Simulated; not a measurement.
**CaCl2: the cell at several levels of theory**

An exercise on one series of results from a longer session: the logs are not shown, and one member is left open.

The runs shown are made with an electronic-structure code. PAW datasets, plane waves, zero pressure. (Simulation; spin polarisation is off.)

## The system as given

It is tetragonal, P4_2/mnm (No. 136); conventional cell a = 6.405 Å, c = 4.184 Å, 28.61 Å³ an atom. Near Ca stand 6 Cl at 2.75 Å; near Cl stand 3 Ca at 2.75 Å.

Structure file:

```cif
data_structure
_symmetry_space_group_name_H-M 'P4_2/mnm'
_symmetry_Int_Tables_number 136
_cell_length_a 6.4052
_cell_length_b 6.4052
_cell_length_c 4.1843
_cell_angle_alpha 90.000
_cell_angle_beta 90.000
_cell_angle_gamma 90.000
_cell_volume 171.67
loop_
_atom_site_label
_atom_site_type_symbol
_atom_site_symmetry_multiplicity
_atom_site_Wyckoff_symbol
_atom_site_fract_x
_atom_site_fract_y
_atom_site_fract_z
_atom_site_occupancy
Ca1 Ca 2 a 0.50000 0.50000 0.50000 1
Cl1 Cl 4 f 0.69680 0.69680 0.00000 1
```

The first run:

Input file input.yaml:

```yaml
crystal:
  lattice:
    - [6.40523845, 0.0, 0.0]
    - [0.0, 6.40523845, 0.0]
    - [0.0, 0.0, 4.18432545]
  atoms:
    - { symbol: Ca, position: [0.5, 0.5, 0.5] }
    - { symbol: Ca, position: [0.0, 0.0, 0.0] }
    - { symbol: Cl, position: [0.69679613, 0.69679613, 0.0] }
    - { symbol: Cl, position: [0.80320387, 0.19679613, 0.5] }
    - { symbol: Cl, position: [0.30320387, 0.30320387, 0.0] }
    - { symbol: Cl, position: [0.19679613, 0.80320387, 0.5] }
kpoints:
  mp_grid: { grid: [4, 4, 6] }
hamiltonian:
  xc: pbe
scf:
  occupations: { method: fermi_dirac, width: 0.02 }
relax:
  f_tol: 0.005
  cell: {}
```

Started as:

```sh
$ dft run input.yaml --threads 4 --pin off --max-ram 5529MiB --backend cpu --events-out ev --progress --plain --runs-dir out
```

Among the steps run: PBE: cell and atoms; r2SCAN: cell and atoms; PBEsol: cell and atoms; LDA: cell and atoms.

One table of the session follows, with a row left open; its other results are not shown here.

| level | a (Å) | c (Å) | volume (Å³/atom) |
| --- | --- | --- | --- |
| PBE | 6.453 | 4.200 | 29.151 |
| r2SCAN | 6.405 | 4.164 | 28.475 |
| PBEsol | 6.346 | 4.132 | 27.736 |
| LDA | ? | ? | ? |

Estimate the missing values for LDA.

As computed: a (Å): 6.238; c (Å): 4.066; volume (Å³/atom): 26.374. In the column «a (Å)» it is the lowest.

What this shows: From the start to the first minimum the volume moved by +1.9 %. The volume runs from LDA (least) to PBE (most), a spread of 10.5 %, or 3.4 % in length if all axes shared it alike.

Wall times with 6 atoms in the input: PBE relaxation, 2 s; PBEsol relaxation, 2.1 s; LDA relaxation, 2.4 s; r2SCAN relaxation, 5.1 s. They ran on 4 threads of AMD EPYC 9R45 (Zen 5). This isn't a like-for-like benchmark. The hosts were shared with other jobs. The program was a development build.
